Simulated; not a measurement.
Single run: Cs$_{2}$PdI$_{2}$Br$_{4}$

input.yaml:

```yaml
crystal:
  lattice:
    - [-4.247338, 4.247338, 4.545366]
    - [4.247338, -4.247338, 4.545366]
    - [4.247338, 4.247338, -4.545366]
  atoms:
    - { symbol: Pd, position: [0.0, 0.0, 0.0] }
    - { symbol: I, position: [0.34815, 0.34815, 0.0] }
    - { symbol: I, position: [0.65185, 0.65185, 0.0] }
    - { symbol: Cs, position: [0.75, 0.25, 0.5] }
    - { symbol: Cs, position: [0.25, 0.75, 0.5] }
    - { symbol: Br, position: [0.20356, 0.20356, 0.40712] }
    - { symbol: Br, position: [0.20356, 0.79644, 0.0] }
    - { symbol: Br, position: [0.79644, 0.79644, 0.59288] }
    - { symbol: Br, position: [0.79644, 0.20356, 0.0] }
  symmetry: { tolerance: 0.0003 }
kpoints:
  mp_grid: { grid: [3, 3, 3], shift: [0, 0, 0] }
magnetization:
  spin_polarized: false
scf:
  occupations: { method: gaussian, width: 0.0185 }
  eigensolver: { kind: davidson }
hamiltonian:
  pseudopotentials: { kind: paw }
  xc: pbe
total_charge: 1
basis:
  ecutwfc: "700 eV"
output:
  forces: true
  stress: true
  eigenvalues: true
```

Launch command:

```bash
dft run input.yaml --threads 1 --pin off --max-ram 2560MiB --backend cpu --events-out ev --progress --plain --runs-dir out
```

Origin of the cell: a database entry, scaled a little.

Output (shortened):

```
SCF iter   1: F=—  HF=-44486.596406 eV  Δρ=3.08e-2  dr2=5.19e0  reapply=1
SCF iter   2: F=—  HF=-44486.356699 eV  Δρ=4.12e-2  dr2=8.34e0  defer=3
SCF iter   3: F=—  HF=-44485.580634 eV  Δρ=4.73e-3  dr2=6.30e-2  defer=4
SCF iter   4: F=—  HF=-44485.578881 eV  Δρ=2.66e-3  dr2=5.37e-2
SCF iter   5: F=—  HF=-44485.575279 eV  Δρ=2.15e-3  dr2=5.44e-2  defer=1
SCF iter   6: F=—  HF=-44485.572079 eV  Δρ=1.67e-3  dr2=3.28e-2  defer=12
SCF iter   7: F=—  HF=-44485.567660 eV  Δρ=9.07e-4  dr2=1.45e-3  defer=3
SCF iter   8: F=—  HF=-44485.567602 eV  Δρ=4.05e-4  dr2=6.52e-4  defer=5
SCF iter   9: F=—  HF=-44485.567710 eV  Δρ=1.46e-4  dr2=5.36e-5  defer=3
SCF iter  10: F=—  HF=-44485.567710 eV  Δρ=6.30e-5  dr2=5.69e-6  defer=1
SCF iter  11: F=—  HF=-44485.567710 eV  Δρ=1.74e-5  dr2=1.67e-6
SCF iter  12: F=—  HF=-44485.567710 eV  Δρ=5.42e-6  dr2=1.89e-7
SCF iter  13: F=-44485.567710 eV  HF=-44485.567710 eV  Δρ=2.59e-6  dr2=4.02e-8
the search or the solves at the SCF's close seem to have found levels that the self-consistency loop had missed (the run counts 1). By its estimate they hold under 1e-12 electrons; where the […]
SCF 1 converged in 13 iterations: F = -44485.567710 eV  dr2 = 4.02e-8
SCF converged after 13 iterations
Free energy (F): -44485.567710 eV
Harris-Foulkes:  -44485.567710 eV  (|F-HF|=2.68e-8)
Internal energy: -44485.560627 eV  (E = F + TS)
E sigma→0 (E₀):  -44485.564168 eV
Entropy (-TS):   -0.007083 eV (-0.787 meV/atom)
Fermi energy:    3.807552 eV
--- Per-component energies (eV) ---
  E_band       = -1359.955092
  E_kinetic    = 1696.022513
  E_local      = -10237.685537  (includes V_loc(G=0)·N_el)
  E_nonlocal   = 371.972568
  E_hartree    = 4587.699472
  E_xc         = -1820.747641
  E_vxc        = -1122.136172  (∫ρ·V_xc dr)
  E_paw        = -32498.775309  (= ΣΔE_a)
  E_vpaw       = -1243.529399  (= ΣTr[D̂ρ^β])
  E_aug_tail   = -0.000014  (compensation charges beyond the density's cutoff)
  E_ewald      = -6584.046680
  E_smearing   = -0.007083  (= −TS)
  E_deformation_potential = 11.027733  (in the stress; not in F)
  Σ components = -44485.567710   (vs F -44485.567710, Δ=0.00e0)
--- Forces (eV/Å), atoms counted from 1 ---
  atom   1  Pd     0.000000     0.000000     0.000000
  atom   2  I     -0.000000     0.000000    -0.163731
  atom   3  I      0.000000    -0.000000     0.163731
  atom   4  Cs     0.000000     0.000000     0.000000
  atom   5  Cs    -0.000000     0.000000     0.000000
  atom   6  Br     0.064405     0.064405     0.000000
  atom   7  Br    -0.064405     0.064405    -0.000000
  atom   8  Br    -0.064405    -0.064405     0.000000
  atom   9  Br     0.064405    -0.064405    -0.000000
  max |Σ_I F_I| component: 5.20e-17 eV/Å
--- Stress (GPa, compression-positive) ---
        1.369965      -0.000000       0.000000
       -0.000000       1.369965       0.000000
        0.000000       0.000000       1.326442
  P = ⅓ Tr σ = 1.3555 GPa (13.555 kbar)
```

Caveats: charged cell with a uniform background, whose pressure depends on convention; no moments, though an odd count or open d shells may carry them; no spin-orbit coupling, though heavy elements are present; the k mesh is coarse if the cell is a metal.

Time: 32 s on 1 thread of Arm Neoverse V1, on a shared host, peak memory 0.94 GiB, from the program's own first density.
